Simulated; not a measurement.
# Ti3AlC: tests of the settings, part 2 of 2

Aim, for Ti3AlC: see how the occupation rule and width moves the results.

DFT PBE, scalar-relativistic, plane waves, PAW.

### 12 Occupation rule and width set to cold 0.3 eV

Input file input.yaml:

```yaml
crystal:
  lattice:
    - [4.16993733, 0.0, 0.0]
    - [0.0, 4.16993733, 0.0]
    - [0.0, 0.0, 4.16993733]
  atoms:
    - { symbol: Ti, position: [0.5, 0.5, 0.0] }
    - { symbol: Ti, position: [0.5, 0.0, 0.5] }
    - { symbol: Ti, position: [0.0, 0.5, 0.5] }
    - { symbol: Al, position: [0.0, 0.0, 0.0] }
    - { symbol: C, position: [0.5, 0.5, 0.5] }
basis:
  ecutwfc: 420
kpoints:
  mp_grid: { grid: [8, 8, 8] }
hamiltonian:
  xc: pbe
scf:
  occupations: { method: cold, width: 0.3 }
output:
  forces: true
  stress: true
  eigenvalues: true
```

The run is started by

```sh
$ dft run input.yaml --threads 1 --pin off --max-ram 2560MiB --backend cpu --events-out ev --progress --plain --runs-dir out
```

The program printed, shortened:

```text
[...]
SCF converged after 6 iterations
Stability not checked: this state was not tested for a lower state beside it, because cold or Methfessel-Paxton smearing, or corrected tetrahedra, fill the levels in a way that the test cannot read (fill_not_monotonic; see scf.lower_state_search)
Free energy (F): -8290.467926 eV
[...]
E sigma→0 (E₀):  -8290.464915 eV
Entropy (-TS):   -0.009032 eV (-1.806 meV/atom)
Fermi energy:    12.383252 eV
[...]
--- Forces (eV/Å), atoms counted from 1 ---
  atom   1  Ti     0.00000000    -0.00000000     0.00000000
  atom   2  Ti    -0.00000000    -0.00000000    -0.00000000
  atom   3  Ti     0.00000000    -0.00000000    -0.00000000
  atom   4  Al    -0.00000000     0.00000000    -0.00000000
  atom   5  C      0.00000000    -0.00000000     0.00000000
[...]
--- Stress (GPa, compression-positive) ---
        1.000205       0.000000       0.000000
        0.000000       1.000205       0.000000
        0.000000       0.000000       1.000205
  P = ⅓ Tr σ = 1.0002 GPa (10.002 kbar)
--- Band table (eV; the first three rows and the last of 35) ---
  k-point 0: bands = ["-44.5410", "-44.4299", "-44.4299", "-20.9880", "-20.9880", "-20.9880", "-20.7384", "-20.7384", "-20.7384", "-20.5606", "-20.5606", "-20.5606", "0.5389", "5.4391", "10.4615", "10.4615", "10.4615", "10.5927", "10.5927", "10.8810", "10.8810", "10.8810", "13.7602", [...]
[...]
```

Run time: 3.7 s. Hardware: 1 thread of Intel Xeon at 2.70GHz, shared host; peak memory 0.39 GiB.

Result: -1658.0930 eV/atom at zero smearing, pressure 1.00 GPa and no gap on the mesh.

### 13 Occupation rule and width set to cold 0.5 eV

input.yaml: that of step 12 with these lines changed.

```diff
@@ -18,3 +18,3 @@
 scf:
-  occupations: { method: cold, width: 0.3 }
+  occupations: { method: cold, width: 0.5 }
 output:
```

The run is started by

```sh
$ dft run input.yaml --threads 1 --pin off --max-ram 2560MiB --backend cpu --events-out ev --progress --plain --runs-dir out
```

The program printed, shortened:

```text
[...]
SCF converged after 6 iterations
Stability not checked: this state was not tested for a lower state beside it, because cold or Methfessel-Paxton smearing, or corrected tetrahedra, fill the levels in a way that the test cannot read (fill_not_monotonic; see scf.lower_state_search)
Free energy (F): -8290.484125 eV
[...]
E sigma→0 (E₀):  -8290.460148 eV
Entropy (-TS):   -0.071930 eV (-14.386 meV/atom)
Fermi energy:    12.372459 eV
[...]
--- Forces (eV/Å), atoms counted from 1 ---
  atom   1  Ti     0.00000000     0.00000000     0.00000000
  atom   2  Ti    -0.00000000    -0.00000000    -0.00000000
  atom   3  Ti     0.00000000     0.00000000     0.00000000
  atom   4  Al    -0.00000000     0.00000000     0.00000000
  atom   5  C      0.00000000     0.00000000    -0.00000000
[...]
--- Stress (GPa, compression-positive) ---
        1.167727       0.000000       0.000000
        0.000000       1.167727       0.000000
        0.000000       0.000000       1.167727
  P = ⅓ Tr σ = 1.1677 GPa (11.677 kbar)
--- Band table (eV; the first three rows and the last of 35) ---
  k-point 0: bands = ["-44.5375", "-44.4264", "-44.4264", "-20.9845", "-20.9845", "-20.9845", "-20.7367", "-20.7367", "-20.7367", "-20.5561", "-20.5561", "-20.5561", "0.5430", "5.4395", "10.4649", "10.4649", "10.4649", "10.5921", "10.5921", "10.8832", "10.8832", "10.8832", "13.7610", [...]
[...]
```

Wall time 3.3 s (1 thread of Intel Xeon at 2.70GHz, shared host); peak memory 0.39 GiB.

This run gives -1658.0920 eV/atom at zero smearing, pressure 1.17 GPa and no gap on the mesh.

### 14 Occupation rule and width set to tetrahedron

input.yaml: that of step 13 with these lines changed.

```diff
@@ -18,3 +18,3 @@
 scf:
-  occupations: { method: cold, width: 0.5 }
+  occupations: { method: tetrahedron }
 output:
```

The run is started by

```sh
$ dft run input.yaml --threads 1 --pin off --max-ram 2560MiB --backend cpu --events-out ev --progress --plain --runs-dir out
```

The program printed, shortened:

```text
Warning: output.forces, output.stress, relax.cell or npt_langevin: where a Kohn–Sham band that disperses or a degenerate level is filled in part under the method tetrahedron, the forces or the stress that this run publishes need not agree with its energy (scf.occupations.method in the [...]
Warning: RAYON_NUM_THREADS=1 ignored (pool sized by the plan → 1); use --threads N
[...]
[... 5 set-up lines as earlier in the session ...]
[...]
Crystal: 5 atoms, lattice volume = 72.508 Å³
Basis set: ecut = 420 eV, 1365 PW (Γ), exchange–correlation on 60×60×60 points (8 copies of the dense FFT grid, shifted against one another)
Bands: 27, of which v1, the nominal top of the filled ones, is band 22 counted from 1 (21 counted from 0)
[... 1 set-up line as earlier in the session ...]
[...]
SCF iter   7: F=-8290.465755 eV  HF=-8290.465755 eV  |F-HF|=2.49e-10  |Δ(HF+E_count)|=   3.74e-8  Δρ=2.08e-6  dr2=2.76e-9  ethr=2.33e-10  ⟨swp⟩=5.6  Hψ=3067  notcnv=0
[...]
SCF converged after 7 iterations
Stability not checked: this state was not tested for a lower state beside it, because cold or Methfessel-Paxton smearing, or corrected tetrahedra, fill the levels in a way that the test cannot read (fill_not_monotonic; see scf.lower_state_search)
Free energy (F): -8290.465755 eV
[...]
E sigma→0 (E₀):  -8290.465755 eV
Entropy (-TS):   -0.000189 eV (-0.038 meV/atom)
Fermi energy:    12.365756 eV
[...]
--- Forces (eV/Å), atoms counted from 1 ---
  atom   1  Ti     0.00000000    -0.00000000     0.00000000
  atom   2  Ti     0.00000000    -0.00000000     0.00000000
  atom   3  Ti     0.00000000     0.00000000    -0.00000000
  atom   4  Al    -0.00000000     0.00000000     0.00000000
  atom   5  C      0.00000000    -0.00000000     0.00000000
[...]
--- Stress (GPa, compression-positive) ---
        0.970814       0.000000       0.000000
        0.000000       0.970814       0.000000
        0.000000       0.000000       0.970814
  P = ⅓ Tr σ = 0.9708 GPa (9.708 kbar)
--- Band table (eV; the first three rows and the last of 35) ---
[... band rows left out ...]
[...]
```

It took 3.4 s on 1 thread of Intel Xeon at 2.70GHz, shared host; peak memory 0.38 GiB.

This run gives -1658.0932 eV/atom at zero smearing, pressure 0.97 GPa and no gap on the mesh. The log warns that forces and stress under tetrahedra may miss the energy's slope.

### 15 Summary: the occupation rule and width

ΔE: energy per atom at zero smearing, less that of the base run (8×8×8 mesh through Γ, Gaussian smearing of 0.1 eV). Pressure is positive in compression.

| rule, width (eV) | ΔE (meV/atom) | ΔF, free energy (meV/atom) | pressure (GPa) | SCF cycles | CPU time |
| --- | --- | --- | --- | --- | --- |
| Gaussian 0.1 | 0.00 | 0.00 | 1.00 | 6 | 5.1 s |
| Gaussian 0.02 | 0.16 | 1.63 | 0.97 | 6 | 3.2 s |
| Fermi–Dirac 0.3 | 5.05 | -101 | 2.70 | 6 | 4.3 s |
| Fermi–Dirac 0.5 | 13.4 | -298 | 5.47 | 6 | 3.6 s |
| Methfessel–Paxton 0.01 | 0.15 | 1.69 | 0.97 | 6 | 3.8 s |
| Methfessel–Paxton 0.05 | 0.18 | 1.69 | 0.98 | 6 | 3.4 s |
| Methfessel–Paxton 0.2 | -0.12 | 1.52 | 0.97 | 6 | 3.4 s |
| Methfessel–Paxton 0.3 | -0.25 | 2.17 | 0.93 | 6 | 4 s |
| Methfessel–Paxton 0.5 | 1.86 | 5.94 | 0.89 | 6 | 3.3 s |
| cold 0.01 | 0.15 | 1.70 | 0.97 | 6 | 3.6 s |
| cold 0.3 | -0.17 | 0.77 | 1.00 | 6 | 3.7 s |
| cold 0.5 | 0.78 | -2.47 | 1.17 | 6 | 3.2 s |
| tetrahedron | -0.34 | 1.20 | 0.97 | 7 | 3.4 s |

CPU times come from a shared host, so they are rough.

### 16 Summary of results

The summary covers parts 1 to 2.

| quantity | value |
| --- | --- |
| largest energy shift, occupation rule and width | 13.4 meV/atom at Fermi–Dirac 0.5 |

The free energy moves by up to 298 meV/atom (Fermi–Dirac 0.5), the energy extrapolated to zero width by up to 13.4. For the widths that shift F most, the extrapolation takes out most of the shift. In a metal, forces and stress under tetrahedra need not match the slope of their energy.
